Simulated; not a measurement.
# ZnGa2S4: a trial structure relaxed, part 2 of 2

Aim: relax ZnGa2S4 from this start, structure listed in a database for this formula (I-4, No. 82), and see where it ends.

DFT PBE, scalar-relativistic, plane waves, PAW.

## 3. Full relaxation

File input.yaml:

```yaml
crystal:
  lattice:
    - [-2.6544993699, 2.6544993699, 5.2077339509]
    - [2.6544993699, -2.6544993699, 5.2077339509]
    - [2.6544993699, 2.6544993699, -5.2077339509]
  atoms:
    - { symbol: Zn, position: [0.25, 0.75, 0.5] }
    - { symbol: Ga, position: [0.0, 0.0, 0.0] }
    - { symbol: Ga, position: [0.75, 0.25, 0.5] }
    - { symbol: S, position: [0.37901346, 0.37046932, 0.50967432] }
    - { symbol: S, position: [0.62953068, 0.139205, 0.00854414] }
    - { symbol: S, position: [0.860795, 0.86933914, 0.49032568] }
    - { symbol: S, position: [0.13066086, 0.62098654, 0.99145586] }
basis:
  ecutwfc: 420
kpoints:
  mp_grid: { grid: [8, 8, 8] }
hamiltonian:
  xc: pbe
scf:
  occupations: { method: gaussian, width: 0.02 }
output:
  forces: true
  stress: true
  eigenvalues: true
  write_density: true
  write_potential: true
  elf: true
  volumetric_format: npy
relax:
  adjacent_minimum: "off"
  f_tol: 0.01
  max_steps: 80
  cell: { stress_tol: 0.05 }
```

Started as:

```
> dft run input.yaml --threads 1 --pin off --max-ram 2560MiB --backend cpu --events-out ev --progress --plain --runs-dir out
```

What it wrote:

```text
Warning: RAYON_NUM_THREADS=1 ignored (pool sized by the plan → 1); use --threads N
Engine: dft, aarch64-unknown-linux-gnu
Pseudopotentials: kind: paw
Pseudopotential: Zn, paw, valence charge 12, recommended cutoff 420 eV (normal), Zn.paw
Pseudopotential: Ga, paw, valence charge 13, recommended cutoff 420 eV (normal), Ga.paw
Pseudopotential: S, paw, valence charge 6, recommended cutoff 420 eV (normal), S.paw
Functional definition: PBE
  parameter kappa = 0.804
  parameter beta = 0.06672455060314922
  exchange = pbe_x(kappa = kappa, mu = beta*pi^2/3)
  correlation = pbe_c(beta = beta)
Crystal: 7 atoms, lattice volume = 146.782 Å³
Basis set: ecut = 420 eV, 2897 PW (Γ), exchange–correlation on 90×90×90 points (8 copies of the dense FFT grid, shifted against one another)
Bands: 38, of which v1, the nominal top of the filled ones, is band 31 counted from 1 (30 counted from 0)
Symmetry: 4 space group operations
Space group: I-4 (ITA 82), of the structure as read, at distance tolerance 5.3e-5 Å
k-points: 78 of 512 (time reversal used)
Non-local potential: Zn, projectors of the file, l = 0: 2, l = 1: 2, l = 2: 3, l = 3: 1
Non-local potential: Ga, projectors of the file, l = 0: 2, l = 1: 2, l = 2: 3, l = 3: 1
Non-local potential: S, projectors of the file, l = 0: 2, l = 1: 2, l = 2: 2
PAW form: soft (Blöchl's): semilocal exchange-correlation on the pseudo side does not see the compensation charge
PAW one-centre angular grid: Zn, 590 points (default); XC on 64 Gauss nodes
PAW one-centre angular grid: Ga, 590 points (default); XC on 64 Gauss nodes
PAW one-centre angular grid: S, 110 points (default); XC on 64 Gauss nodes
Initial density: superposition of atomic densities (neutral atoms: chi_scale 0, normalization atom), corrected by the library's trained network
Initial wavefunctions: pseudopotential atomic-orbital guess
Functional: x = pbe(κ = 0.804, μ = 0.2195149727645171), c = pbe(β = 0.06672455060314922)
SCF iter   1: F=—  HF=-14498.460841 eV  |F-HF|=—  |Δ(HF+E_count)|=         —  Δρ=7.27e-4  dr2=5.30e-4  ethr=1.77e-3  ⟨swp⟩=6.8  Hψ=12462  notcnv=0
preconditioner: auto → Resta (q_TF=auto, 2.363 Å⁻¹)  ε∞=4.5  [insulator: Δε(μ)=2.388 eV  Ē_g=12.970 eV  σ=0.020 eV  W_gap=1.00  n_scr=30 (ndim 8)  ℏωp=24.1 eV  f_vac=0.015  D(μ)=0.00/eV (n_scr^D=0)  ε∞_Penn≈4.5]
SCF iter   2: F=—  HF=-14498.461622 eV  |F-HF|=—  |Δ(HF+E_count)|=   7.81e-4  Δρ=4.24e-4  dr2=1.85e-4  ethr=8.55e-7  ⟨swp⟩=2.6  Hψ=6451  notcnv=0  defer=61
SCF iter   3: F=—  HF=-14498.461892 eV  |F-HF|=—  |Δ(HF+E_count)|=   2.69e-4  Δρ=1.90e-4  dr2=3.15e-5  ethr=2.99e-7  ⟨swp⟩=2.0  Hψ=5197  notcnv=0  defer=61
SCF iter   4: F=—  HF=-14498.461899 eV  |F-HF|=—  |Δ(HF+E_count)|=   6.80e-6  Δρ=6.64e-5  dr2=7.23e-6  ethr=5.08e-8  ⟨swp⟩=2.0  Hψ=5237  notcnv=0  defer=61
SCF iter   5: F=—  HF=-14498.461899 eV  |F-HF|=—  |Δ(HF+E_count)|=   2.19e-7  Δρ=3.29e-5  dr2=1.85e-6  ethr=1.17e-8  ⟨swp⟩=2.0  Hψ=4142  notcnv=0  defer=61
SCF iter   6: F=—  HF=-14498.461901 eV  |F-HF|=—  |Δ(HF+E_count)|=   2.25e-6  Δρ=1.57e-5  dr2=3.06e-7  ethr=2.99e-9  ⟨swp⟩=2.0  Hψ=5239  notcnv=0  defer=61
SCF iter   7: F=-14498.461901 eV  HF=-14498.461901 eV  |F-HF|=7.32e-8  |Δ(HF+E_count)|=   3.96e-8  Δρ=4.83e-6  dr2=3.85e-8  ethr=1.61e-10  ⟨swp⟩=12.0  Hψ=22352  notcnv=0
SCF 1 converged in 7 iterations: F = -14498.461901 eV  dr2 = 3.85e-8
  Residual-converged pass: ⟨swp⟩=1.0  Hψ=3276  notcnv=0  max |occ|·‖R‖ = 7.0e-9 eV (tolerance 1.0e-8 eV)  dr2=3.85e-8  dr2_onsite=2.84e-9  max |Δocc| = 0.0e0
relax step   1: F+E_penalty+E_count = -14498.46190106 eV  Δ(F+E_penalty+E_count) = +0.000e0 eV  max|allowed force component| = 1.619e-1 eV/Å  Δτ_max = 0.0000 Å  P = +2.325 GPa  Ω = 146.782 Å³  (7 SCF iters, dr2 threshold 1.00e-7 eV, accepted)
Crystal: 7 atoms, lattice volume = 150.520 Å³
Basis set: ecut = 420 eV, 2921 PW (Γ), exchange–correlation on 90×90×90 points (8 copies of the dense FFT grid, shifted against one another)
Initial density: handed on by an earlier stage of this run
Initial wavefunctions: those handed on with the density
iter 1 solved again at ethr=4.91e-6 eV; its pass at ethr=3.10e-3 eV (dr2=3.05e-3 eV) is discarded
SCF iter   1: F=—  HF=-14498.491025 eV  |F-HF|=—  |Δ(HF+E_count)|=         —  Δρ=1.23e-3  dr2=3.03e-3  ethr=4.91e-6  ⟨swp⟩=2.5  Hψ=14727  notcnv=0
preconditioner: auto → Resta (q_TF=auto, 2.353 Å⁻¹)  ε∞=4.4  [insulator: Δε(μ)=2.286 eV  Ē_g=12.867 eV  σ=0.020 eV  W_gap=1.00  n_scr=34 (ndim 8)  ℏωp=23.8 eV  f_vac=0.022  D(μ)=0.00/eV (n_scr^D=0)  ε∞_Penn≈4.4]
SCF iter   2: F=—  HF=-14498.490380 eV  |F-HF|=—  |Δ(HF+E_count)|=   6.45e-4  Δρ=6.45e-4  dr2=8.79e-4  ethr=4.89e-6  ⟨swp⟩=2.1  Hψ=5196  notcnv=0
SCF iter   3: F=—  HF=-14498.490306 eV  |F-HF|=—  |Δ(HF+E_count)|=   7.44e-5  Δρ=2.33e-4  dr2=8.16e-5  ethr=1.42e-6  ⟨swp⟩=2.0  Hψ=5382  notcnv=0
SCF iter   4: F=—  HF=-14498.490295 eV  |F-HF|=—  |Δ(HF+E_count)|=   1.04e-5  Δρ=9.84e-5  dr2=1.64e-5  ethr=1.32e-7  ⟨swp⟩=2.0  Hψ=5315  notcnv=0
SCF iter   5: F=—  HF=-14498.490309 eV  |F-HF|=—  |Δ(HF+E_count)|=   1.38e-5  Δρ=5.20e-5  dr2=2.58e-6  ethr=2.64e-8  ⟨swp⟩=2.7  Hψ=5178  notcnv=0
SCF iter   6: F=-14498.490310 eV  HF=-14498.490310 eV  |F-HF|=5.48e-7  |Δ(HF+E_count)|=   9.29e-7  Δρ=2.01e-5  dr2=4.27e-7  ethr=1.13e-9  ⟨swp⟩=11.1  Hψ=26899  notcnv=0
SCF 2 converged in 6 iterations: F = -14498.490310 eV  dr2 = 4.27e-7
relax step   2: F+E_penalty+E_count = -14498.49031045 eV  Δ(F+E_penalty+E_count) = -2.841e-2 eV  max|allowed force component| = 6.102e-2 eV/Å  Δτ_max = 0.0105 Å  P = +0.693 GPa  Ω = 150.520 Å³  energy of the carried Pulay correction = -9.255e-4 eV  (6 SCF iters, dr2 threshold 7.00e-7 eV, accepted)
Crystal: 7 atoms, lattice volume = 151.473 Å³
Basis set: ecut = 420 eV, 2937 PW (Γ), exchange–correlation on 90×90×90 points (8 copies of the dense FFT grid, shifted against one another)
iter 1 solved again at ethr=7.27e-7 eV; its pass at ethr=3.10e-3 eV (dr2=4.51e-4 eV) is discarded
SCF iter   1: F=—  HF=-14498.494230 eV  |F-HF|=—  |Δ(HF+E_count)|=         —  Δρ=5.36e-4  dr2=4.04e-4  ethr=7.27e-7  ⟨swp⟩=2.7  Hψ=14529  notcnv=0
preconditioner: auto → Resta (q_TF=auto, 2.351 Å⁻¹)  ε∞=4.4  [insulator: Δε(μ)=2.238 eV  Ē_g=12.835 eV  σ=0.020 eV  W_gap=1.00  n_scr=34 (ndim 8)  ℏωp=23.8 eV  f_vac=0.020  D(μ)=0.00/eV (n_scr^D=0)  ε∞_Penn≈4.4]
SCF iter   2: F=—  HF=-14498.494157 eV  |F-HF|=—  |Δ(HF+E_count)|=   7.24e-5  Δρ=2.77e-4  dr2=1.11e-4  ethr=6.52e-7  ⟨swp⟩=2.1  Hψ=4505  notcnv=0
SCF iter   3: F=—  HF=-14498.494160 eV  |F-HF|=—  |Δ(HF+E_count)|=   2.28e-6  Δρ=1.48e-4  dr2=2.14e-5  ethr=1.79e-7  ⟨swp⟩=2.0  Hψ=4290  notcnv=0
SCF iter   4: F=—  HF=-14498.494153 eV  |F-HF|=—  |Δ(HF+E_count)|=   6.93e-6  Δρ=4.35e-5  dr2=2.97e-6  ethr=3.45e-8  ⟨swp⟩=2.7  Hψ=5032  notcnv=0
SCF iter   5: F=-14498.494154 eV  HF=-14498.494154 eV  |F-HF|=4.42e-7  |Δ(HF+E_count)|=   1.36e-6  Δρ=1.43e-5  dr2=3.46e-7  ethr=1.13e-9  ⟨swp⟩=10.7  Hψ=23754  notcnv=0
SCF 3 converged in 5 iterations: F = -14498.494154 eV  dr2 = 3.46e-7
  Residual-converged pass: ⟨swp⟩=1.0  Hψ=3277  notcnv=0  max |occ|·‖R‖ = 7.1e-9 eV (tolerance 1.0e-8 eV)  dr2=3.46e-7  dr2_onsite=4.61e-8  max |Δocc| = 0.0e0
relax step   3: F+E_penalty+E_count = -14498.49415446 eV  Δ(F+E_penalty+E_count) = -3.844e-3 eV  max|allowed force component| = 1.016e-2 eV/Å  Δτ_max = 0.0090 Å  P = +0.046 GPa  Ω = 151.473 Å³  energy of the carried Pulay correction = -1.158e-3 eV  (5 SCF iters, dr2 threshold 7.00e-7 eV, accepted)
Crystal: 7 atoms, lattice volume = 151.511 Å³
iter 1 solved again at ethr=1.11e-8 eV; its pass at ethr=3.10e-3 eV (dr2=6.87e-6 eV) is discarded
SCF iter   1: F=—  HF=-14498.494166 eV  |F-HF|=—  |Δ(HF+E_count)|=         —  Δρ=7.24e-5  dr2=7.17e-6  ethr=1.11e-8  ⟨swp⟩=2.9  Hψ=14080  notcnv=0
preconditioner: auto → Resta (q_TF=auto, 2.351 Å⁻¹)  ε∞=4.4  [insulator: Δε(μ)=2.238 eV  Ē_g=12.832 eV  σ=0.020 eV  W_gap=1.00  n_scr=34 (ndim 8)  ℏωp=23.8 eV  f_vac=0.019  D(μ)=0.00/eV (n_scr^D=0)  ε∞_Penn≈4.4]
SCF iter   2: F=—  HF=-14498.494165 eV  |F-HF|=—  |Δ(HF+E_count)|=   1.47e-6  Δρ=3.88e-5  dr2=2.13e-6  ethr=1.11e-8  ⟨swp⟩=2.4  Hψ=4503  notcnv=0
SCF iter   3: F=—  HF=-14498.494183 eV  |F-HF|=—  |Δ(HF+E_count)|=   1.81e-5  Δρ=2.12e-5  dr2=4.46e-7  ethr=3.44e-9  ⟨swp⟩=2.0  Hψ=5382  notcnv=0
SCF iter   4: F=—  HF=-14498.494183 eV  |F-HF|=—  |Δ(HF+E_count)|=   1.54e-7  Δρ=5.84e-6  dr2=5.98e-8  ethr=7.19e-10  ⟨swp⟩=2.0  Hψ=5382  notcnv=0
SCF iter   5: F=—  HF=-14498.494183 eV  |F-HF|=—  |Δ(HF+E_count)|=   3.81e-8  Δρ=2.39e-6  dr2=9.81e-9  ethr=9.65e-11  ⟨swp⟩=2.0  Hψ=4984  notcnv=0
SCF iter   6: F=-14498.494183 eV  HF=-14498.494183 eV  |F-HF|=2.18e-9  |Δ(HF+E_count)|=   5.62e-9  Δρ=1.21e-6  dr2=2.34e-9  ethr=1.07e-11  ⟨swp⟩=7.0  Hψ=17719  notcnv=0
SCF 4 converged in 6 iterations: F = -14498.494183 eV  dr2 = 2.34e-9
relax step   4: F+E_penalty+E_count = -14498.49418259 eV  Δ(F+E_penalty+E_count) = -2.813e-5 eV  max|allowed force component| = 6.632e-4 eV/Å  Δτ_max = 0.0014 Å  P = +0.000 GPa  Ω = 151.511 Å³  energy of the carried Pulay correction = -1.167e-3 eV  (6 SCF iters, dr2 threshold 6.63e-9 eV, accepted)
Initial wavefunctions: pseudopotential atomic-orbital guess (no wavefunctions were taken with the density)
iter 1 solved again at ethr=1.48e-7 eV; its pass at ethr=3.10e-3 eV (dr2=9.17e-5 eV) is discarded
SCF iter   1: F=—  HF=-14498.490463 eV  |F-HF|=—  |Δ(HF+E_count)|=         —  Δρ=3.68e-4  dr2=5.16e-6  ethr=1.48e-7  ⟨swp⟩=3.0  Hψ=21017  notcnv=0
preconditioner: auto → Resta (q_TF=auto, 2.351 Å⁻¹)  ε∞=4.4  [insulator: Δε(μ)=2.239 eV  Ē_g=12.832 eV  σ=0.020 eV  W_gap=1.00  n_scr=34 (ndim 8)  ℏωp=23.8 eV  f_vac=0.018  D(μ)=0.00/eV (n_scr^D=0)  ε∞_Penn≈4.4]
SCF iter   2: F=—  HF=-14498.494119 eV  |F-HF|=—  |Δ(HF+E_count)|=   3.66e-3  Δρ=1.90e-4  dr2=2.43e-6  ethr=8.32e-9  ⟨swp⟩=2.0  Hψ=5378  notcnv=0
SCF iter   3: F=—  HF=-14498.495268 eV  |F-HF|=—  |Δ(HF+E_count)|=   1.15e-3  Δρ=4.80e-5  dr2=2.21e-7  ethr=3.92e-9  ⟨swp⟩=2.0  Hψ=4451  notcnv=0
SCF iter   4: F=—  HF=-14498.495343 eV  |F-HF|=—  |Δ(HF+E_count)|=   7.50e-5  Δρ=3.96e-6  dr2=1.46e-8  ethr=3.56e-10  ⟨swp⟩=2.0  Hψ=5283  notcnv=0
SCF iter   5: F=—  HF=-14498.495343 eV  |F-HF|=—  |Δ(HF+E_count)|=   8.18e-8  Δρ=1.61e-6  dr2=2.81e-9  ethr=2.35e-11  ⟨swp⟩=2.0  Hψ=5319  notcnv=0
SCF iter   6: F=—  HF=-14498.495343 eV  |F-HF|=—  |Δ(HF+E_count)|=   1.03e-8  Δρ=9.56e-7  dr2=9.46e-10  ethr=4.53e-12  ⟨swp⟩=2.0  Hψ=5258  notcnv=0
SCF iter   7: F=—  HF=-14498.495343 eV  |F-HF|=—  |Δ(HF+E_count)|=   4.69e-9  Δρ=6.75e-7  dr2=3.06e-10  ethr=1.53e-12  ⟨swp⟩=2.0  Hψ=5225  notcnv=0
SCF iter   8: F=-14498.495343 eV  HF=-14498.495343 eV  |F-HF|=4.37e-11  |Δ(HF+E_count)|=   1.23e-8  Δρ=9.73e-8  dr2=1.87e-11  ethr=1.00e-12  ⟨swp⟩=4.8  Hψ=14961  notcnv=0
SCF 5 converged in 8 iterations: F = -14498.495343 eV  dr2 = 1.87e-11
relax step   5: F+E_penalty+E_count = -14498.49534293 eV  Δ(F+E_penalty+E_count) = -1.160e-3 eV  max|allowed force component| = 5.434e-4 eV/Å  Δτ_max = 0.0000 Å  P = -0.000 GPa  Ω = 151.511 Å³  stress off target by 1.67e-3 GPa  SCF on the basis re-selected at this cell (its energy is not comparable with the rows above)  (8 SCF iters)
basis re-selected at this cell: Δ(F+E_penalty+E_count) = -1.160e-3 eV, ΔP = -0.001 GPa vs the last step (what re-selecting the basis moved, of the pressure what is left beyond the Pulay correction that the steps carried, after the strain that the cell walked since its last selection, with what the two solves' SCF thresholds leave and, on support functions, any second-order correction that the steps lacked; it is no measure of the basis error at this ecutwfc). This SCF's stress stands 1.67e-3 GPa from its target on what of the cell is left free (relax.cell.stress_tol is 5.00e-2 GPa) and its largest allowed force component is 5.43e-4 eV/Å (relax.f_tol is 1.00e-2 eV/Å): within both
SCF converged after 8 iterations
Free energy (F): -14498.495343 eV
Harris-Foulkes:  -14498.495343 eV  (|F-HF|=4.37e-11)
Internal energy: -14498.495343 eV  (E = F + TS)
E sigma→0 (E₀):  -14498.495343 eV
Fermi energy:    5.997386 eV
--- Per-component energies (eV) ---
  E_band       = -191.239952
  E_kinetic    = 786.705486
  E_local      = -7130.432839  (includes V_loc(G=0)·N_el)
  E_nonlocal   = 1582.688090
  E_hartree    = 3166.831377
  E_xc         = -661.105832
  E_vxc        = -514.273162  (∫ρ·V_xc dr)
  E_paw        = -8212.943267  (= ΣΔE_a)
  E_vpaw       = -1249.589913  (= ΣTr[D̂ρ^β])
  E_aug_tail   = -0.000603  (compensation charges beyond the density's cutoff)
  E_ewald      = -4030.237754
  E_smearing   = -0.000000  (= −TS)
  E_closure    = -0.000000  (closes the sum)
  Σ components = -14498.495343   (vs F -14498.495343, Δ=0.00e0)
--- Forces (eV/Å), atoms counted from 1 ---
  atom   1  Zn     0.00000000    -0.00000000     0.00000000
  atom   2  Ga    -0.00000000    -0.00000000     0.00000000
  atom   3  Ga     0.00000000     0.00000000     0.00000000
  atom   4  S     -0.00042727     0.00054339     0.00018341
  atom   5  S      0.00054339     0.00042727    -0.00018341
  atom   6  S      0.00042727    -0.00054339     0.00018341
  atom   7  S     -0.00054339    -0.00042727    -0.00018341
  max |Σ_I F_I| component: 1.73e-17 eV/Å
--- Stress (GPa, compression-positive) ---
        0.000114       0.000000      -0.000000
       -0.000000       0.000114      -0.000000
       -0.000000      -0.000000      -0.001675
  P = ⅓ Tr σ = -0.0005 GPa (-0.005 kbar)
--- Band table (eV; the first three rows and the last of 78) ---
  k-point 0: bands = ["-9.3795", "-9.3795", "-9.3764", "-9.2058", "-9.1838", "-9.1838", "-9.1434", "-9.1352", "-9.1145", "-9.0872", "-8.2540", "-6.3393", "-6.3393", "-6.3173", "-1.6593", "-0.9326", "-0.8924", "-0.8924", "-0.8460", "-0.6980", "-0.1713", "1.6103", "1.7643", "1.7643", "2.0459", "2.3940", "3.1799", "3.1799", "4.8761", "4.8782", "4.8782", "7.1165", "8.2823", "8.6013", "10.4658", "10.4658", "10.4780", "11.2108"]
  k-point 1: bands = ["-9.3860", "-9.3789", "-9.3718", "-9.2072", "-9.1962", "-9.1849", "-9.1423", "-9.1337", "-9.1142", "-9.0873", "-8.1516", "-6.4253", "-6.3974", "-6.3165", "-1.5786", "-0.9697", "-0.9210", "-0.8939", "-0.8363", "-0.7189", "-0.1488", "1.4751", "1.5342", "2.0617", "2.2659", "2.4135", "3.1826", "3.3338", "4.2829", "4.6915", "4.8554", "7.6476", "8.5127", "9.0501", "10.0396", "10.4168", "10.7572", "11.0468"]
  k-point 2: bands = ["-9.3953", "-9.3804", "-9.3605", "-9.2291", "-9.2051", "-9.1871", "-9.1403", "-9.1304", "-9.1136", "-9.0875", "-7.8742", "-6.6245", "-6.5268", "-6.3452", "-1.3957", "-1.0714", "-0.9169", "-0.8948", "-0.8211", "-0.7746", "-0.3147", "1.2103", "1.5573", "2.1276", "2.5086", "2.7698", "3.4170", "3.5488", "3.8513", "4.2516", "4.7875", "8.2408", "8.6455", "9.4054", "10.2338", "10.4567", "10.7494", "11.1994"]
  k-point 77: bands = ["-9.3852", "-9.3852", "-9.3176", "-9.3132", "-9.1715", "-9.1715", "-9.1480", "-9.1370", "-9.1105", "-9.0869", "-7.4290", "-7.3972", "-6.3751", "-6.3751", "-1.2945", "-1.1487", "-0.9339", "-0.9339", "-0.8718", "-0.5687", "0.0007", "1.6271", "2.3119", "2.3119", "2.4329", "3.2868", "3.3420", "3.4813", "3.4813", "4.2242", "4.2242", "8.0990", "8.1719", "8.3202", "8.3202", "9.2339", "9.2388", "10.1860"]
--- Relaxed structure (4 steps of the walk, 4 accepted, 1 SCFs on fresh bases) ---
  F+E_penalty+E_count = -14498.49534293 eV   max|allowed force component| = 5.434e-4 eV/Å   (the final SCF, on the basis selected at the relaxed cell)
  cell:  # Å, volume = 151.5110 Å³
    - [-2.685117130762579, 2.685117130762579, 5.253607297049314]
    - [2.685117130762579, -2.685117130762579, 5.253607297049314]
    - [2.685117130762579, 2.685117130762579, -5.253607297049314]
  atoms:
    - { symbol: Zn, position: [0.25, 0.7500000000000001, 0.5000000000000001] }
    - { symbol: Ga, position: [-1.1896615771934204e-20, -3.523601097346642e-20, -2.333939520153207e-20] }
    - { symbol: Ga, position: [0.7500000000000001, 0.25, 0.5000000000000001] }
    - { symbol: S, position: [0.37885030875241743, 0.370511787744477, 0.5095908008921428] }
    - { symbol: S, position: [0.6294882122555231, 0.13907901314766583, 0.00833852100794047] }
    - { symbol: S, position: [0.8609209868523342, 0.8692595078602747, 0.49040919910785724] }
    - { symbol: S, position: [0.13074049213972536, 0.6211496912475825, 0.9916614789920595] }
```

Wall time 4.4 min (1 thread of Arm Neoverse V1, shared host); peak memory 0.64 GiB.

The steps of the relaxation:

| step | energy from step 1 (eV/cell) | largest force component (eV/Å) | pressure (GPa) | volume (Å³) |
| --- | --- | --- | --- | --- |
| 1 | 0.0000 | 0.1619 | 2.33 | 146.78 |
| 2 | -0.0284 | 0.0610 | 0.69 | 150.52 |
| 3 | -0.0323 | 0.0102 | 0.05 | 151.47 |
| 4 | -0.0323 | 0.0007 | 0.00 | 151.51 |
| 5 | -0.0334 | 0.0005 | 0.00 | 151.51 |

Step 1 is the start. Step 5 repeats the geometry before it on a plane-wave basis chosen anew for that cell, so its energy need not be comparable with the rows above.

Lengths and angles in the start's conventional setting:

|  | before | after | change |
| --- | --- | --- | --- |
| a (Å) | 5.309 | 5.370 | +1.2 % |
| b (Å) | 5.309 | 5.370 | +1.2 % |
| c (Å) | 10.415 | 10.507 | +0.9 % |
| volume (Å³/atom) | 20.97 | 21.64 | +3.2 % |
| shortest distance (Å) | 2.285 | 2.309 | +1.1 % |
| space group (0.01 Å) | I-4 | I-4 | same |

The run keeps the 4 symmetry operations of the start, so it could not have lowered the symmetry.

Axes a, b and c in the maps are those of this run's conventional cell (a, b, c = 5.370, 5.370, 10.507 Å).

Density in a lattice plane of the grid's cell (edges 5.37 and 10.51 Å, at 0.000 of the third edge), which holds Zn and Ga.

Ten even steps from '0' (0.02 e/Å³) to '9' (52.56 e/Å³):
```
000000000000
000000000000
000000000000
000000000000
000001810000
000000000000
000000000000
000000000000
000000000000
000000000000
000000000000
000000000000
000000000000
000000000000
000001710000
000000000000
000000000000
000000000000
000000000000
910000000001
```
Columns run along the first of these edges and rows up along the second, over one cell in 12 and 20 even steps from the bottom left corner. Atoms in the plane (fractional): Zn at (0.50, 0.25), Ga at (0.00, 0.00), Ga at (0.50, 0.75).

ELF in the same plane.

Ten even steps from '0' (0.00) to '9' (0.70):
```
123420002432
336752125763
136763236763
013532123531
000230303200
002432123420
027863236872
039973137993
014531013541
000000000000
013320002331
028962126982
026742224762
002321012320
000220002200
012321012321
125642224653
336642124663
123310001332
603200000230
```
Columns run along the first of these edges and rows up along the second, over one cell in 12 and 20 even steps from the bottom left corner. Atoms in the plane (fractional): Zn at (0.50, 0.25), Ga at (0.00, 0.00), Ga at (0.50, 0.75).

Both are smooth fields of the valence electrons: close to the nuclei they are not physical.

The highest ELF values outside the cores: 0.94 beside S, off the lines to its neighbours, 0.8 Å from S; 0.90 on the S–Zn line, 0.9 Å from S; 0.89 in the shell around S, 0.8 Å from S.

## 4. Results

This closing draws on all 2 parts. Changes of volume or cell count from the first structure of part 1.

Formation energies count from the elements, computed with the same settings in runs not shown here.

| quantity | value |
| --- | --- |
| cell (conventional) | a = 5.370 Å, b = 5.370 Å, c = 10.507 Å, α = 90.00°, β = 90.00°, γ = 90.00° |
| space group | I-4 (No. 82) |
| volume | 21.64 Å³/atom |
| gap on the mesh | 2.24 eV |
| formation energy from the elements | -0.741 eV/atom |

The space group stayed I-4, and from the first guess the volume went from 20.97 to 21.64 Å³/atom. With -0.74 eV/atom it lies under the elements, which doesn't yet make it stable against other compounds of them.

These are semilocal Kohn-Sham gaps, which aren't the measured quantity. Such gaps usually fall short of the measured ones.
